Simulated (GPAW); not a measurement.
Ge:

```
Ge
1.0
     0.00000    2.82891    2.82891
     2.82891    0.00000    2.82891
     2.82891    2.82891    0.00000
Ge
2
Direct
  0.75000 0.75000 0.75000
  0.50000 0.50000 0.50000
```

- Program: GPAW 26.7.0
- Task: relaxation of cell and atoms
- Functional: BLYP
- Potentials or basis: PAW data sets generated in the run's folder for this functional
- Cutoff: 600 eV
- Basis: pw
- k mesh: 8 × 8 × 8
- Occupations: fermi-dirac, width 0.05 eV
- Spin: no spin polarisation

At the start: pressure 7.6 GPa; volume 22.64 Å³/atom.

**Question.** Where does the relaxation end?

**Answer.** Over 4 steps the energy falls by 60.6 meV/atom and the volume is 25.46 Å³/atom (+12.4 %); space group Fd-3m (No. 227, to 0.05 Å).

Step by step:
```tsv
step	energy change (eV)	largest force (eV/Å)	pressure (GPa)	volume (Å³)
1	0.0000	0.0000	7.61	45.28
2	-0.0442	0.0000	5.80	46.33
3	-0.1196	0.0000	0.73	50.26
4	-0.1212	0.0000	0.10	50.91
```

Final structure:
```
CELL_PARAMETERS angstrom
0.00000 2.94171 2.94171
2.94171 0.00000 2.94171
2.94171 2.94171 0.00000
ATOMIC_POSITIONS crystal
Ge 0.75000 0.75000 0.75000
Ge 0.50000 0.50000 0.50000
```

The cell as given is a measured one (22.64 Å³/atom); BLYP puts the equilibrium volume +12.4 % from it, thermal expansion not counted.

Caveat: the real-space grid changes only in steps as the cell moves; the volume moved by +12 % from the deposited cell, more than functionals usually miss.

Run time: the BLYP cell relaxation behind this (2 atoms in its input) took 38 s on one thread of Arm Neoverse V1. The host was shared, so the time is rough.
